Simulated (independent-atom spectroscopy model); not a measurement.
Simulated survey. Each area is atoms × Dirac-Hartree-Slater cross section × dipole angular factor (unpolarised light) × TPP-2M mean free path, with flat transmission and tabulated elemental binding energies, so there are no chemical shifts. The TPP-2M gap parameter is set to 0, which shortens the paths if the solid is an insulator. At this photon energy non-dipole terms are ignored and TPP-2M is extrapolated. Listed are full shells bound by more than 14 eV, with kinetic energy above 150 eV and area above 1 % of the strongest (a doublet is listed only if both partners pass the cuts on binding and kinetic energy, and then whole if its stronger partner passes 1 %); Auger lines and the 2s levels of N, O and F are left out, and shallow levels are bands in real solids. Conditions: photon energy 5414.7 eV, 54.7° between source and analyser; density 5.502 g/cm³.

Question: Every element of the compound shows at least one peak. Which elements are present, and in what ratio?

| binding energy (eV) | relative intensity |
| --- | --- |
| 23.1 | 2.2 |
| 24.4 | 1.2 |
| 30.8 | 3.0 |
| 32.6 | 1.7 |
| 43.8 | 2.3 |
| 56.4 | 2.9 |
| 155.8 | 3.2 |
| 157.7 | 2.2 |
| 202.3 | 4.7 |
| 205.0 | 3.3 |
| 298.8 | 16.8 |
| 310.6 | 9.2 |
| 360.6 | 20.9 |
| 376.1 | 11.5 |
| 392.0 | 14.0 |
| 466.6 | 16.0 |
| 532.0 | 22.0 |
| 2080.0 | 86.5 |
| 2156.0 | 46.8 |
| 2371.0 | 100.0 |
| 2373.0 | 52.1 |
| 2465.0 | 53.9 |
| 2698.0 | 53.0 |

In this model the signal per atom, relative to the largest, is 0.865 for the peak at 2080.0, 1.00 for the peak at 2371.0, 0.0550 for the peak at 532.0.

Answer: YNbO₄. Assignments: 23.1 Y 4p3/2, 24.4 Y 4p1/2, 30.8 Nb 4p3/2, 32.6 Nb 4p1/2, 43.8 Y 4s, 56.4 Nb 4s, 155.8 Y 3d5/2, 157.7 Y 3d3/2, 202.3 Nb 3d5/2, 205.0 Nb 3d3/2, 298.8 Y 3p3/2, 310.6 Y 3p1/2, 360.6 Nb 3p3/2, 376.1 Nb 3p1/2, 392.0 Y 3s, 466.6 Nb 3s, 532.0 O 1s, 2080.0 Y 2p3/2, 2156.0 Y 2p1/2, 2371.0 Nb 2p3/2, 2373.0 Y 2s, 2465.0 Nb 2p1/2, 2698.0 Nb 2s. Intensity over signal per atom gives Y 86.5/0.865 ≈ 100, Nb 100.0/1.00 ≈ 100, O 22.0/0.0550 ≈ 400, in the ratio 1 : 1 : 4.
